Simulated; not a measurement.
# A run on Ni₃Ge that went wrong

Intended: Ni₃Ge, PBE, plane waves and PAW. The input:

```yaml
crystal:
  lattice:
    - [3.5303341067, 0.0, 0.0]
    - [0.0, 3.5303341067, 0.0]
    - [0.0, 0.0, 3.5303341067]
  atoms:
    - { symbol: Ni, position: [0.5, 0.0, 0.5] }
    - { symbol: Ni, position: [0.0, 0.5, 0.5] }
    - { symbol: Ni, position: [0.5, 0.5, 0.0] }
    - { symbol: Ge, position: [0.0, 0.0, 0.0] }
basis:
  ecutwfc: 420
kpoints:
  mp_grid: { grid: [1, 1, 1] }
hamiltonian:
  xc: pbe
scf:
  occupations: { method: gaussian, width: 0.1 }
output:
  forces: true
  stress: true
  eigenvalues: true
```

Command:

```bash
dft run input.yaml --threads 1 --pin off --max-ram 2560MiB --backend cpu --events-out ev --progress --plain --runs-dir out
```

From the log (HF is the Harris–Foulkes energy, dr2 the density residual in eV):

```text
Pseudopotential: Ni, paw, valence charge 18, recommended cutoff 420 eV (normal)
Pseudopotential: Ge, paw, valence charge 14, recommended cutoff 420 eV (normal)
Crystal: 4 atoms, lattice volume = 43.999 Å³
Basis set: ecut = 420 eV, 847 PW (Γ), exchange–correlation on 48×48×48 points (8 copies of the dense FFT grid, shifted against one another)
Bands: 41, of which v1, the nominal top of the filled ones, is band 34 counted from 1 (33 counted from 0)
Symmetry: 48 space group operations
Space group: Pm-3m (ITA 221), of the structure as read, at distance tolerance 3.5e-5 Å
k-points: 1
Initial density: superposition of atomic densities, corrected by the library's trained network
SCF iter   1: HF=-21806.485361 eV  Δρ=1.62e-1  dr2=9.36e0
SCF iter   2: HF=-21806.967217 eV  Δρ=3.53e-1  dr2=3.62e1  recentre
SCF iter   3: HF=-21805.829090 eV  Δρ=1.38e-1  dr2=7.05e0
SCF iter   4: HF=-21805.210307 eV  Δρ=9.92e-2  dr2=4.17e0
   ...
SCF iter  18: HF=-21804.989971 eV  Δρ=6.39e-4  dr2=1.44e-4
SCF iter  19: HF=-21804.989971 eV  Δρ=2.97e-4  dr2=3.14e-5
SCF iter  20: F=-21804.989971 eV  HF=-21804.989971 eV  Δρ=1.80e-5  dr2=3.21e-8
SCF 1 converged in 20 iterations: F = -21804.989971 eV  dr2 = 3.21e-8
SCF converged after 20 iterations
Free energy (F): -21804.989971 eV
E sigma→0 (E₀):  -21804.830629 eV
Entropy (-TS):   -0.318685 eV (-79.671 meV/atom)
Fermi energy:    18.087441 eV
--- Forces (eV/Å), atoms counted from 1 ---
  atom   1  Ni     0.00000000    -0.00000000     0.00000000
  atom   2  Ni    -0.00000000    -0.00000000     0.00000000
  atom   3  Ni     0.00000000     0.00000000    -0.00000000
  atom   4  Ge    -0.00000000    -0.00000000    -0.00000000
--- Stress (GPa, compression-positive) ---
       33.150082       0.000000       0.000000
        0.000000      33.150082       0.000000
        0.000000       0.000000      33.150082
  P = ⅓ Tr σ = 33.1501 GPa (331.501 kbar)
```

**Question.** What is the cause?
A. One k-point for a metal
B. A smearing that washes the moments out
C. A cutoff far under the potentials' need
D. A relaxation cut at too few steps
E. A functional's name that the program doesn't know

**Answer.** A. One point can't sample a Fermi surface. The cure is a converged mesh.

Mended input, as a difference:

```diff
 kpoints:
-  mp_grid: { grid: [1, 1, 1] }
+  mp_grid: { grid: [12, 12, 12] }
```

With the mended input the run converges and gives no gap, a pressure of 8.44 GPa. The faulty run's energy lay 2.60 eV per atom higher.

The mended run took 8.7 s on 1 thread of Intel(R) Xeon(R) Platinum 8259CL CPU @ 2.50GHz (Skylake/Cascade Lake) (shared host), peak memory 0.46 GiB.